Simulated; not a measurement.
**Strain and the gap of HfNCl (R-3m)**

HfNCl (R-3m) from a database of computed structures, relaxed with r2SCAN+rVV10 in a plane-wave code. Space group R-3m (No. 166), trigonal; conventional cell a = 3.565 Å, c = 27.676 Å, 16.93 Å³ an atom. Hf has 4 N at 2.11–2.16 Å and 3 Cl at 2.74 Å; N has 4 Hf at 2.11–2.16 Å; Cl has 3 Hf at 2.74 Å.

The axes x, y and z are those of this cell:
```
CELL_PARAMETERS angstrom
1.78259 1.02918 9.22547
-1.78259 1.02918 9.22547
0.00000 -2.05835 9.22547
ATOMIC_POSITIONS crystal
Hf 0.88039 0.88039 0.88039
Hf 0.11961 0.11961 0.11961
N 0.80244 0.80244 0.80244
N 0.19756 0.19756 0.19756
Cl 0.61218 0.61218 0.61218
Cl 0.38782 0.38782 0.38782
```

Unstrained: The PBE gap is indirect, 2.190 eV (Γ to k = (-0.023, 0.305, -0.354)), below the direct gap of 2.536 eV at k = (-0.023, 0.305, -0.354). r2SCAN gives an indirect gap of 2.494 eV, from Γ to k = (-0.023, 0.305, -0.354); the least direct gap is 2.889 eV at k = (-0.023, 0.305, -0.354). Meshes: PBE 8×8×8, r2SCAN 8×8×8. Strains are changes of length per length. After each strain the atoms were relaxed again with r2SCAN+rVV10 within the symmetry that the strain leaves, so tilts or polar shifts that break it weren't tested; points keep the names that they have in the unstrained zone. Calculated for a static, non-magnetic cell.

Changes of the least gap in eV (an overlap counts as a negative gap):
```json
{"strain": "epitaxial -5.15 % in the xy plane, free normal strain +3.74 %", "volume change (%)": "-6.7", "space group": "R-3m", "PBE": "+0.094", "r2SCAN": "+0.102"}
```

Epitaxial -5.15 % in the xy plane, free normal strain +3.74 %. r2SCAN: the gap goes from 2.494 to 2.596 eV (+0.102 eV); the edges go from Γ → (-0.023, 0.305, -0.354) to Γ → Γ–S₀ (0.97). Stress change with PBE, compression positive: xx +17.15, yy +17.15, zz +0.52 GPa.

Spin-orbit coupling is left out, which matters wherever the heavy atoms make up the band edges.

Where an edge lies off the special points, it is a point of the mesh or the k point where a search put PBE's edge or least direct gap, reused for the other functionals, whose own edges may lie a little apart.

Coordinates of k points refer to the reciprocal vectors of the primitive cell of the runs.

Wall time of the runs with 6 atoms in the input: PBE single point (2 runs), 9.1 to 12 s each; r2SCAN single point (2 runs), 21 to 23 s each. They ran on 4 threads of Arm Neoverse N1. Launch command: `dft run input.yaml --threads 4 --pin off --max-ram 4608MiB --backend cpu --events-out ev --progress --plain --runs-dir out`. Each time covers all that its run computed. The hosts were shared, so the times are rough. The program was a development build.
